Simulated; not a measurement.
# BN (P6_3/mmc): further runs, part 2 of 2

### Step 3. Relaxation of cell and atoms, PBEsol, target pressure 20 GPa, at which the enthalpy is minimised

Contents of input.yaml:

```yaml
crystal:
  lattice:
    - [2.49824, 0.0, 0.0]
    - [-1.24912, 2.1635393048, 0.0]
    - [0.0, 0.0, 6.6357]
  atoms:
    - { symbol: "N", position: [0.6666666667, 0.3333333333, 0.25] }
    - { symbol: "N", position: [0.3333333333, 0.6666666667, 0.75] }
    - { symbol: B, position: [0.6666666667, 0.3333333333, 0.75] }
    - { symbol: B, position: [0.3333333333, 0.6666666667, 0.25] }
kpoints:
  mp_grid: { grid: [12, 12, 4] }
scf:
  occupations: { method: fermi_dirac, width: 0.05 }
hamiltonian:
  xc: pbesol
  pseudopotentials: { kind: all_electron, lapw: { basis_error: 0.002 } }
output:
  forces: true
  stress: true
relax:
  f_tol: 0.02
  max_steps: 60
  cell: { p_target: 20 }
```

Potentials or basis: all-electron LAPW, scalar-relativistic.

Run with:

```bash
$ dft run input.yaml --threads 2 --pin off --max-ram 8192MiB --backend cpu --events-out ev --progress --plain --runs-dir out
```

The log of the run:

```text
Warning: RAYON_NUM_THREADS=2 ignored (pool sized by the plan → 2); use --threads N
The last accepted step is kept in <dir> (removed where the run ends without a failure and the disk answers)
LAPW: plane waves up to 11.588 Å⁻¹, error target 2.0e-3 eV per atom; small_component_spin mean_spin; B in spheres of 0.661 Å, 5 of its electrons in bands, Dirac shells []; N in spheres of 0.738 Å, 7 of its electrons in bands, Dirac shells [] (how accurate: hamiltonian.pseudopotentials.lapw.basis_error, Limitations)
Engine: dft, aarch64-unknown-linux-gnu
Pseudopotentials: kind: all_electron
Pseudopotential: N, LAPW, valence charge 7, lapw/all_electron/scalar/gaussian/N, Koelling and Harmon's equation, gaussian nucleus
Pseudopotential: B, LAPW, valence charge 5, lapw/all_electron/scalar/gaussian/B, Koelling and Harmon's equation, gaussian nucleus
Functional definition: PBEsol
  exchange = pbesol_x
  correlation = pbesol_c
Crystal: 4 atoms, lattice volume = 35.866 Å³
Basis set: ecut = 511.6420408194639 eV, 967 PW (Γ), exchange–correlation at level 2
Bands: 16, of which v1, the nominal top of the filled ones, is band 12 counted from 1 (11 counted from 0)
Symmetry: 24 space group operations
Space group: P63/mmc (ITA 194), of the structure as read, at distance tolerance 3.3e-5 Å
k-points: 57 of 576
Non-local potential: N, projectors of the file, none
Non-local potential: B, projectors of the file, none
Initial density: superposition of atomic densities (chi_scale 0.1, normalization cell, long waves kept (reshape's long-wave potential 0.00 eV rms))
Initial wavefunctions: plane waves of lowest kinetic energy (no species holds an atomic orbital)
Functional: x = pbesol(κ = 0.804, μ = 0.12345679012345678), c = pbesol(β = 0.046)
iter 1 solved again at ethr=3.57e-2 eV; its pass at ethr=1.00e-1 eV (dr2=8.56e0 eV) is discarded
SCF iter   1: F=—  HF=-4323.956688 eV  |F-HF|=—  |Δ(HF+E_count)|=         —  Δρ=1.56e-1  dr2=8.57e0  ethr=3.57e-2  ⟨swp⟩=2.2  Hψ=6539  notcnv=0
preconditioner: auto → none  [insulator: Δε(μ)=6.135 eV  Ē_g=17.248 eV  σ=0.050 eV  W_gap=1.00  n_scr=4 (ndim 8)  ℏωp=24.8 eV  f_vac=0.000  D(μ)=0.00/eV (n_scr^D=0)  ε∞_Penn≈3.1]
iter 2 solved again at ethr=3.08e-3 eV; its pass at ethr=3.57e-2 eV (dr2=7.40e-1 eV) is discarded
SCF iter   2: F=—  HF=-4320.761953 eV  |F-HF|=—  |Δ(HF+E_count)|=    3.19e0  Δρ=5.93e-2  dr2=7.42e-1  ethr=3.08e-3  ⟨swp⟩=2.1  Hψ=4930  notcnv=0  defer=1
SCF iter   3: F=—  HF=-4320.426855 eV  |F-HF|=—  |Δ(HF+E_count)|=   3.35e-1  Δρ=2.26e-2  dr2=1.20e-1  ethr=3.08e-3  ⟨swp⟩=3.0  Hψ=2615  notcnv=0
SCF iter   4: F=—  HF=-4320.395447 eV  |F-HF|=—  |Δ(HF+E_count)|=         —  Δρ=5.02e-3  dr2=4.73e-3  ethr=4.99e-4  ⟨swp⟩=3.0  Hψ=2677  notcnv=0
[... 97 lines left out ...]
preconditioner: auto → none  [insulator: Δε(μ)=3.767 eV  Ē_g=16.610 eV  σ=0.050 eV  W_gap=1.00  n_scr=4 (ndim 8)  ℏωp=28.1 eV  f_vac=0.002  D(μ)=0.00/eV (n_scr^D=0)  ε∞_Penn≈3.9]
SCF iter   2: F=-4320.022838 eV  HF=-4320.022838 eV  |F-HF|=1.97e-9  |Δ(HF+E_count)|=   4.87e-9  Δρ=8.68e-6  dr2=9.41e-9  ethr=2.71e-10  ⟨swp⟩=3.0  Hψ=2366  notcnv=0
SCF 10 converged in 2 iterations: F = -4320.022838 eV  dr2 = 9.41e-9
relax step  10: F+E_penalty+E_count = -4320.02283759 eV  Δ(F+E_penalty+E_count) = -6.377e-6 eV  max|allowed force component| = 1.758e-16 eV/Å  Δτ_max = 0.0000 Å  P = +19.999 GPa  Ω = 27.993 Å³  stress off target by 8.42e-3 GPa  SCF on the basis re-selected at this cell (its energy is not comparable with the rows above)  (2 SCF iters)
basis re-selected at this cell: Δ(F+E_penalty+E_count) = -6.377e-6 eV, ΔP = -0.003 GPa vs the last step (what re-selecting the basis moved, after the strain that the cell walked since its last selection, with what the two solves' SCF thresholds leave and, on support functions, any second-order correction that the steps lacked; it is no measure of the basis error at this ecutwfc). This SCF's stress stands 8.42e-3 GPa from its target on what of the cell is left free (relax.cell.stress_tol is 5.00e-2 GPa) and its largest allowed force component is 1.76e-16 eV/Å (relax.f_tol is 2.00e-2 eV/Å): within both
SCF converged after 2 iterations
Free energy (F): -4320.022838 eV
Harris-Foulkes:  -4320.022838 eV  (|F-HF|=1.97e-9)
Internal energy: -4320.022838 eV  (E = F + TS)
E sigma→0 (E₀):  -4320.022838 eV
Fermi energy:    10.136679 eV
--- Per-component energies (eV) ---
  E_band       = -2097.509266
  E_kinetic    = 4314.014070
  E_xc         = -583.261090
  E_electrostatic = -8050.775817  (all electrons and nuclei)
  E_smearing   = -0.000000  (= −TS)
  E_closure    = 0.000000  (closes the sum)
  E_atoms      = -4283.694674  (free atoms, spherical and without spin; not in F)
  Σ components = -4320.022838   (vs F -4320.022838, Δ=0.00e0)
  Basis errors (estimates in eV, not in F): energy 1.2e-3 per atom: plane waves 1.1e-3 (7.2e-4 summed), levels above the bands 3.8e-70, relativity 3.2e-8, radial functions 6.7e-5, core shells 0.0e0; eigenvalues (radial functions only) 5.6e-6; not estimated: angular momenta, meshes, grids; target (lapw.basis_error) 2.0e-3; muffin-tin radii B 0.608 Å, N 0.680 Å
--- Forces (eV/Å), atoms counted from 1 ---
  atom   1  N      0.00000000     0.00000000     0.00000000
  atom   2  N     -0.00000000    -0.00000000    -0.00000000
  atom   3  B      0.00000000     0.00000000     0.00000000
  atom   4  B     -0.00000000    -0.00000000    -0.00000000
  max |Σ_I F_I| component: 1.11e-16 eV/Å
--- Stress (GPa, compression-positive) ---
       20.002577      -0.000000       0.000000
       -0.000000      20.002577       0.000000
        0.000000       0.000000      19.991584
  P = ⅓ Tr σ = 19.9989 GPa (199.989 kbar)
--- Relaxed structure (8 steps of the walk, 8 accepted, 2 SCFs on fresh bases) ---
  F+E_penalty+E_count = -4320.02283759 eV   max|allowed force component| = 1.758e-16 eV/Å   (the final SCF, on the basis selected at the relaxed cell)
  cell:  # Å, volume = 27.9926 Å³
    - [2.4738478211724857, 1.5877686644200712e-33, 3.6474226318336156e-35]
    - [-1.2369239105862428, 2.1424150582321557, -8.560191836043004e-18]
    - [1.1302784927553504e-33, -2.6254602743319298e-17, 5.281606654570671]
  atoms:
    - { symbol: N, position: [0.6666666666666666, 0.3333333333333333, 0.25] }
    - { symbol: N, position: [0.3333333333333333, 0.6666666666666666, 0.7500000000000001] }
    - { symbol: B, position: [0.6666666666666666, 0.3333333333333333, 0.7500000000000001] }
    - { symbol: B, position: [0.3333333333333333, 0.6666666666666666, 0.25] }
```

Run time: 43 s. Hardware: 2 threads of Arm Neoverse V2, shared host; peak memory 0.41 GiB.

Results:

- Free energy: -4320.0228 eV
- Relaxed volume: 7.00 Å³/atom
- Relaxed cell: a = 2.474 Å, b = 2.474 Å, c = 5.282 Å, α = 90.00°, β = 90.00°, γ = 120.00°
- Space group after relaxing (to 0.05 Å): P6_3/mmc (No. 194)
- Energy change on relaxing (the enthalpy is what falls): +93.1 meV/atom
- Ionic steps: 10
- Pressure after relaxing: 20.0 GPa
- Band gap on the k mesh: 3.77 eV

The path:
| step | energy change (eV) | largest force (eV/Å) | volume (Å³) |
| --- | --- | --- | --- |
| 1 | 0.0000 | 0.0000 | 35.87 |
| 2 | 0.0466 | 0.0000 | 33.55 |
| 3 | 0.1168 | 0.0000 | 31.58 |
| 4 | 0.2009 | 0.0000 | 29.89 |
| 5 | 0.3484 | 0.0000 | 28.22 |
| 6 | 0.3744 | 0.0000 | 28.00 |
| 7 | 0.3725 | 0.0000 | 28.02 |
| 8 | 0.3695 | 0.0000 | 28.02 |
| 9 | 0.3725 | 0.0000 | 27.99 |
| 10 | 0.3725 | 0.0000 | 27.99 |

Final structure:
```
N B
1.0
     2.47385    0.00000    0.00000
    -1.23692    2.14242    0.00000
     0.00000    0.00000    5.28161
N B
2 2
Direct
  0.66667 0.33333 0.25000
  0.33333 0.66667 0.75000
  0.66667 0.33333 0.75000
  0.33333 0.66667 0.25000
```

Caveat: the volume moved by over 15 %; this functional lacks dispersion, which binds the layers, so the pressure and a relaxed spacing across them are unreliable.

### Step 4. Relaxation of cell and atoms, PBEsol, target pressure 30 GPa, at which the enthalpy is minimised

Edit input.yaml of step 3 so:

```diff
@@ -23,2 +23,2 @@
   max_steps: 60
-  cell: { p_target: 20 }
+  cell: { p_target: 30 }
```

Run with:

```bash
$ dft run input.yaml --threads 2 --pin off --max-ram 8192MiB --backend cpu --events-out ev --progress --plain --runs-dir out
```

Wall time 45 s (2 threads of Arm Neoverse V2, shared host); peak memory 0.42 GiB.

It converged, with:

```
Free energy                                            : -4319.7739 eV
Relaxed volume                                         : 6.59 Å³/atom
Relaxed cell                                           : a = 2.463 Å, b = 2.463 Å, c = 5.022 Å, α = 90.00°, β = 90.00°, γ = 120.00°
Space group after relaxing (to 0.05 Å)                 : P6_3/mmc (No. 194)
Energy change on relaxing (the enthalpy is what falls) : +155.3 meV/atom
Ionic steps                                            : 10
Pressure after relaxing                                : 30.0 GPa
Band gap on the k mesh                                 : 3.79 eV
```

Step by step:
```
step  energy change (eV)  largest force (eV/Å)  volume (Å³)
   1              0.0000                0.0000        35.87
   2              0.0702                0.0000        33.31
   3              0.1736                0.0000        31.19
   4              0.2703                0.0000        29.45
   5              0.4125                0.0000        27.82
   6              0.6516                0.0000        26.24
   7              0.6220                0.0000        26.40
   8              0.6178                0.0000        26.40
   9              0.6214                0.0000        26.38
  10              0.6214                0.0000        26.38
```

Final structure:
```xyz
4
Lattice="2.4629 0.0000 0.0000 -1.2315 2.1329 0.0000 0.0000 0.0000 5.0216" Properties=species:S:1:pos:R:3 pbc="T T T"
N     1.2315    0.7110    1.2554
N     0.0000    1.4220    3.7662
B     1.2315    0.7110    3.7662
B     0.0000    1.4220    1.2554
```

Caveat: the volume moved by over 15 %; this functional lacks dispersion, which binds the layers, so the pressure and a relaxed spacing across them are unreliable.

### Step 5. Summary

```tsv
cell	gap on the mesh (eV)	pressure (GPa)
relaxed to 10 GPa	3.98	10.0
relaxed to 20 GPa	3.77	20.0
relaxed to 30 GPa	3.79	30.0
```

Alike in all rows: task relaxation of cell and atoms; level PBEsol; potentials or basis all-electron LAPW, scalar-relativistic; no spin polarisation; k mesh 12 × 12 × 4; smearing fermi-dirac 0.05 eV; basis error allowed 0.002 eV/atom.

Caveats: the volume moved by over 15 %; this functional lacks dispersion, which binds the layers, so the pressure and a relaxed spacing across them are unreliable.

Compare energies only between runs with the same functional and basis.
